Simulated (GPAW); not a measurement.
Zn:

```xyz
2
Lattice="2.6700 0.0000 0.0000 -1.3350 2.3123 0.0000 0.0000 0.0000 4.9660" Properties=species:S:1:pos:R:3 pbc="T T T"
Zn    1.3350    0.7708    3.7245
Zn    0.0000    1.5415    1.2415
```

* Program: GPAW 26.7.0
* Task: relaxation of cell and atoms
* Functional: LDA
* Potentials or basis: the program's PAW data sets (release 1.2.1) made for this functional
* Cutoff: 600 eV
* Basis: pw
* k mesh: 8 × 8 × 4
* Occupations: fermi-dirac, width 0.05 eV
* Spin: no spin polarisation

At the start: pressure -9.3 GPa; volume 15.33 Å³/atom.

Question: How do energy, volume and symmetry change on relaxing?

Answer: Over 30 steps the energy falls by 88.8 meV/atom and the volume is 13.29 Å³/atom (-13.3 %); space group P6_3/mmc (No. 194, to 0.05 Å).

The path:
```tsv
step	energy change (eV)	largest force (eV/Å)	pressure (GPa)	volume (Å³)
1	0.0000	0.0000	-9.31	30.66
2	-0.0227	0.0000	-8.59	30.25
3	-0.0599	0.0000	-7.04	29.49
4	-0.0972	0.0000	-4.50	28.47
5	-0.1196	0.0001	-0.93	27.33
6	-0.1209	0.0000	3.15	26.27
7	-0.1220	0.0000	3.01	26.30
8	-0.1241	0.0000	2.74	26.35
9	-0.1270	0.0000	2.35	26.42
10	-0.1301	0.0000	1.86	26.51
11	-0.1332	0.0000	1.29	26.62
12	-0.1359	0.0000	0.66	26.73
13	-0.1384	0.0000	-0.03	26.85
14	-0.1417	0.0000	-0.80	26.96
15	-0.1467	0.0000	-1.51	27.05
16	-0.1526	0.0000	-1.94	27.11
17	-0.1580	0.0000	-2.00	27.11
18	-0.1665	0.0000	-1.68	27.03
19	-0.1751	0.0000	-1.13	26.87
20	-0.1770	0.0000	-0.19	26.63
21	-0.1771	0.0000	-0.18	26.63
22	-0.1771	0.0000	-0.17	26.63
23	-0.1772	0.0000	-0.15	26.62
24	-0.1772	0.0000	-0.13	26.62
25	-0.1773	0.0000	-0.11	26.61
26	-0.1774	0.0000	-0.08	26.60
27	-0.1775	0.0000	-0.05	26.60
28	-0.1775	0.0000	-0.01	26.59
29	-0.1776	0.0000	0.03	26.58
30	-0.1776	0.0000	0.06	26.57
```

Final structure:
```xyz
2
Lattice="2.6408 0.0000 0.0000 -1.3204 2.2870 0.0000 0.0000 0.0000 4.3998" Properties=species:S:1:pos:R:3 pbc="T T T"
Zn    1.3204    0.7623    3.2999
Zn    0.0000    1.5247    1.1000
```

Caveat: the real-space grid changes only in steps as the cell moves; the volume moved by -13 % from the deposited cell, more than functionals usually miss.

A run of the LDA cell relaxation behind this (2 atoms in its input) needed 4.7 min on one thread of Arm Neoverse V1. The host was shared with other jobs, which can slow a run.
